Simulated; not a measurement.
**I: relaxation of cell and atoms with PBEsol**

Crystal: I.

```
CELL_PARAMETERS angstrom
0.00000 2.36560 3.90984
2.19225 0.00000 3.90984
2.19225 2.36560 0.00000
ATOMIC_POSITIONS crystal
I 0.00000 0.00000 0.00000
```

```yaml
Program: an electronic-structure code
Task: relaxation of cell and atoms
Functional: PBEsol
Potentials_or_basis: built-in PAW
Cutoff: "420 eV (not typed: the program's choice for these potentials)"
k_mesh: 9 × 9 × 9
Occupations: fermi-dirac, width 0.05 eV
Spin: no spin polarisation
Target_pressure: 2 GPa
Target_pressure_GPa: 2
```

```
Relaxed volume                                         : 33.36 Å³/atom
Relaxed cell                                           : a = 4.054 Å, b = 4.051 Å, c = 3.136 Å, α = 67.29°, β = 67.19°, γ = 45.52°
Space group after relaxing (to 0.05 Å)                 : I4/mmm (No. 139)
Energy change on relaxing (the enthalpy is what falls) : +9.9 meV/atom
Ionic steps                                            : 9
Pressure after relaxing                                : 2.0 GPa
Band gap on the k mesh                                 : none (metal or under the smearing width)
```

The path:
```tsv
step	energy change (eV)	largest force (eV/Å)	volume (Å³)
1	0.0000	0.0000	40.55
2	-0.0037	0.0000	36.18
3	0.0060	0.0000	34.09
4	0.0153	0.0000	33.06
5	0.0115	0.0000	33.26
6	0.0083	0.0000	33.43
7	0.0090	0.0000	33.36
8	0.0091	0.0000	33.36
9	0.0099	0.0000	33.36
```

Final structure:
```
CELL_PARAMETERS angstrom
0.00000 2.21989 3.39236
2.21478 0.00000 3.39236
2.21478 2.21989 0.00000
ATOMIC_POSITIONS crystal
I 0.00000 0.00000 0.00000
```

Levels at points of the mesh, in eV from the Fermi level:
| k point | band 7 | band 8 | band 9 | band 10 | band 11 | band 12 |
| --- | --- | --- | --- | --- | --- | --- |
| (0.00, 0.00, 0.00) | -1.29 | 1.17 | 1.18 | 5.16 | 7.67 | 8.83 |

Wall time 6.3 s on 2 threads of AMD EPYC 9R45 96-Core Processor (Zen 5), on a shared host, peak memory 0.44 GiB.

Caveat: the volume moved by over 15 %; the plane-wave basis is chosen anew once the cell has moved, so the energies of steps on either side of that aren't comparable; an odd number of electrons without spin polarisation forces a metal; a magnetic or distorted state may lie lower; the PAW data sets come from PBE, with cores solved anew for the run's functional, which leaves a small shift of forces and pressure. Spin-orbit coupling is left out, which matters for the levels of I.
